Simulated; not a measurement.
**KCaF3: a single-point run**

The task is a single-point run on KCaF3. The structure is shown as the input types it.

Computed with an electronic-structure code (DFT PBE, scalar-relativistic, plane waves, PAW; settings changed (as first typed), unless a step's input says otherwise).

4 further runs of the same task are left out: 4 set aside as unsound or not needed.

## Step 1: The structure to begin with

Symmetry: Pm-3m, No. 221, cubic system. The conventional cell has a = 4.478 Å, b = 4.478 Å, c = 4.478 Å, α = 90.00°, β = 90.00°, γ = 90.00°. K (site symmetry m-3m) is surrounded by 12 F at 3.17 Å. Ca (site symmetry m-3m) has 6 F at 2.24 Å as nearest neighbours. F (site symmetry 4/mmm) has 2 Ca at 2.24 Å and 4 K at 3.17 Å as nearest neighbours.

Coordinates:

```cif
data_structure
_symmetry_space_group_name_H-M 'Pm-3m'
_symmetry_Int_Tables_number 221
_cell_length_a 4.4780
_cell_length_b 4.4780
_cell_length_c 4.4780
_cell_angle_alpha 90.000
_cell_angle_beta 90.000
_cell_angle_gamma 90.000
_cell_volume 89.80
loop_
_atom_site_label
_atom_site_type_symbol
_atom_site_symmetry_multiplicity
_atom_site_Wyckoff_symbol
_atom_site_fract_x
_atom_site_fract_y
_atom_site_fract_z
_atom_site_occupancy
K1 K 1 b 0.50000 0.50000 0.50000 1
Ca1 Ca 1 a 0.00000 0.00000 0.00000 1
F1 F 3 d 0.00000 0.50000 0.00000 1
```

## Step 2: The run

Contents of input.yaml:

```yaml
crystal:
  lattice:
    - [-4.4780305508, 4.4780305508, 4.4780305508]
    - [4.4780305508, -4.4780305508, 4.4780305508]
    - [4.4780305508, 4.4780305508, -4.4780305508]
  atoms:
    - { symbol: K, position: [0.5, 0.5, 0.5] }
    - { symbol: K, position: [0.0, 0.0, 0.5] }
    - { symbol: K, position: [0.0, 0.5, 0.0] }
    - { symbol: K, position: [0.5, 0.0, 0.0] }
    - { symbol: Ca, position: [0.0, 0.0, 0.0] }
    - { symbol: Ca, position: [0.5, 0.5, 0.0] }
    - { symbol: Ca, position: [0.5, 0.0, 0.5] }
    - { symbol: Ca, position: [0.0, 0.5, 0.5] }
    - { symbol: F, position: [0.25, 0.0, 0.25] }
    - { symbol: F, position: [0.75, 0.5, 0.25] }
    - { symbol: F, position: [0.75, 0.0, 0.75] }
    - { symbol: F, position: [0.25, 0.5, 0.75] }
    - { symbol: F, position: [0.25, 0.25, 0.0] }
    - { symbol: F, position: [0.75, 0.75, 0.0] }
    - { symbol: F, position: [0.75, 0.25, 0.5] }
    - { symbol: F, position: [0.25, 0.75, 0.5] }
    - { symbol: F, position: [0.0, 0.25, 0.25] }
    - { symbol: F, position: [0.5, 0.75, 0.25] }
    - { symbol: F, position: [0.5, 0.25, 0.75] }
    - { symbol: F, position: [0.0, 0.75, 0.75] }
basis:
  ecutwfc: 420
  xc_grid: 2
kpoints:
  mp_grid: { grid: [2, 2, 2], shift: [0.5, 0.5, 0.5] }
hamiltonian:
  xc: pbe
scf:
  occupations: { method: fixed }
  max_iter: 75
output:
  forces: true
  eigenvalues: true
  stress: true
```

Launch:

```sh
> dft run input.yaml --threads 8 --pin off --max-ram 14336MiB --backend cpu --events-out ev --progress --plain --runs-dir out
```

Output, cut to the lines that bear on the results:

```text
Warning: RAYON_NUM_THREADS=8 ignored (pool sized by the plan → 8); use --threads N
[...]
Pseudopotentials: kind: paw
Pseudopotential: K, paw, valence charge 9, recommended cutoff 420 eV (normal), K.paw
Pseudopotential: Ca, paw, valence charge 10, recommended cutoff 420 eV (normal), Ca.paw
Pseudopotential: F, paw, valence charge 7, recommended cutoff 420 eV (normal), F.paw
Functional definition: PBE
[...]
Crystal: 20 atoms, lattice volume = 359.187 Å³
Basis set: ecut = 420 eV, 6963 PW (Γ), exchange–correlation on 108×108×108 points (8 copies of the dense FFT grid, shifted against one another)
Bands: 100, of which v1, the nominal top of the filled ones, is band 80 counted from 1 (79 counted from 0)
Symmetry: 192 space group operations
Space group: Pm-3m (ITA 221), of the structure as read, at distance tolerance 7.1e-5 Å
k-points: 2 of 8
[...]
SCF iter   1: F=—  HF=-23154.327757 eV  |F-HF|=—  |Δ(HF+E_count)|=         —  Δρ=4.06e-4  dr2=2.26e-4  ethr=1.77e-3  ⟨swp⟩=5.5  Hψ=654  notcnv=0  defer=30
[...]
SCF iter   6: F=-23154.332807 eV  HF=-23154.332807 eV  |F-HF|=1.00e-8  |Δ(HF+E_count)|=   1.35e-6  Δρ=1.66e-6  dr2=7.97e-9  ethr=6.25e-11  ⟨swp⟩=20.5  Hψ=1115  notcnv=0
[...]
SCF converged after 6 iterations
Free energy (F): -23154.332807 eV
[...]
E sigma→0 (E₀):  -23154.332807 eV
Fermi energy:    1.172736 eV
[...]
--- Forces (eV/Å), atoms counted from 1 ---
  atom   1  K      0.00000000     0.00000000    -0.00000000
  atom   2  K      0.00000000    -0.00000000    -0.00000000
  atom   3  K      0.00000000    -0.00000000     0.00000000
  atom   4  K      0.00000000    -0.00000000    -0.00000000
  atom   5  Ca     0.00000000    -0.00000000     0.00000000
  atom   6  Ca     0.00000000    -0.00000000    -0.00000000
  atom   7  Ca     0.00000000    -0.00000000    -0.00000000
  atom   8  Ca     0.00000000    -0.00000000     0.00000000
[...]
--- Stress (GPa, compression-positive) ---
       -0.039765       0.000000      -0.000000
        0.000000      -0.039765      -0.000000
        0.000000       0.000000      -0.039765
  P = ⅓ Tr σ = -0.0398 GPa (-0.398 kbar)
--- Band table (eV) ---
[...]
```

Wall time 1 s (8 threads of Arm Neoverse V1, shared host); peak memory 0.67 GiB.

## Step 3: A second look at the input

This run ends as converged. Convergence says nothing about whether the input makes sense.

Fixed occupations are right only where a gap separates filled from empty bands at every k-point. This system has one (6.91 eV on the mesh), so they are sound here.

The occupations need no remedy; a run with other occupations serves as a check.

## Step 4: Second run, to compare

Besides the cure, the input differs in scf.max_iter.

input.yaml, as its differences from that of step 2:

```diff
@@ -34,7 +34,6 @@
 scf:
-  occupations: { method: fixed }
-  max_iter: 75
+  occupations: { method: gaussian, width: 0.02 }
 output:
   forces: true
+  stress: true
   eigenvalues: true
-  stress: true
```

Launch:

```sh
> dft run input.yaml --threads 8 --pin off --max-ram 14336MiB --backend cpu --events-out ev --progress --plain --runs-dir out
```

Excerpt of the output:

```text
[...]
Basis set: ecut = 420 eV, 6963 PW (Γ), exchange–correlation on 108×108×108 points (8 copies of the dense FFT grid, shifted against one another)
[...]
k-points: 2 of 8
[...]
SCF iter   1: F=—  HF=-23154.327969 eV  |F-HF|=—  |Δ(HF+E_count)|=         —  Δρ=4.01e-4  dr2=2.13e-4  ethr=1.77e-3  ⟨swp⟩=10.5  Hψ=1013  notcnv=0
preconditioner: auto → Resta (q_TF=auto, 2.384 Å⁻¹)  ε∞=2.9  [insulator: Δε(μ)=6.902 eV  Ē_g=17.255 eV  σ=0.020 eV  W_gap=1.00  n_scr=78 (ndim 8)  ℏωp=23.5 eV  f_vac=0.116  D(μ)=0.00/eV (n_scr^D=0)  ε∞_Penn≈2.9]
SCF iter   2: F=—  HF=-23154.332013 eV  |F-HF|=—  |Δ(HF+E_count)|=   4.04e-3  Δρ=2.39e-4  dr2=1.13e-4  ethr=1.33e-7  ⟨swp⟩=3.5  Hψ=514  notcnv=0  defer=10
[...]
SCF iter   5: F=—  HF=-23154.332806 eV  |F-HF|=—  |Δ(HF+E_count)|=   2.86e-6  Δρ=1.01e-5  dr2=2.87e-7  ethr=1.23e-9  ⟨swp⟩=2.5  Hψ=323  notcnv=0  defer=9
SCF iter   6: F=-23154.332807 eV  HF=-23154.332807 eV  |F-HF|=4.86e-9  |Δ(HF+E_count)|=   5.20e-7  Δρ=1.19e-6  dr2=3.76e-9  ethr=6.25e-11  ⟨swp⟩=9.5  Hψ=718  notcnv=0
[...]
SCF converged after 6 iterations
Free energy (F): -23154.332807 eV
[...]
E sigma→0 (E₀):  -23154.332807 eV
Fermi energy:    4.625465 eV
[...]
  P = ⅓ Tr σ = -0.0398 GPa (-0.398 kbar)
[...]
```

Wall time 0.93 s (8 threads of Arm Neoverse V1, shared host); peak memory 0.67 GiB.

| run | ending | energy change | pressure (GPa) | gap (eV) | force (eV/Å) | cycles | time |
| --- | --- | --- | --- | --- | --- | --- | --- |
| first try | converged | 0.0 meV/atom (σ→0) | 0.0 | 6.91 | 0.00 | 6 | 1 s |
| second try | converged | 0 | 0.0 | 6.91 | 0.00 | 6 | 0.93 s |

## Step 5: Outcome

| quantity | value |
| --- | --- |
| first try | converged, 6 SCF cycles |
| setting under test | occupations.method fixed, width left out |
| second try | converged, 6 SCF cycles |
| energy (zero set by the potentials) | -23154.3328 eV |
| pressure | -0.04 GPa |
| gap on the mesh | 6.91 eV |
| largest force | 0.000 eV/Å |

Both runs end at the same energy: the doubtful setting did not spoil the result here.

These are semilocal Kohn-Sham gaps, which aren't the measured quantity. Such gaps usually fall short of the measured ones.
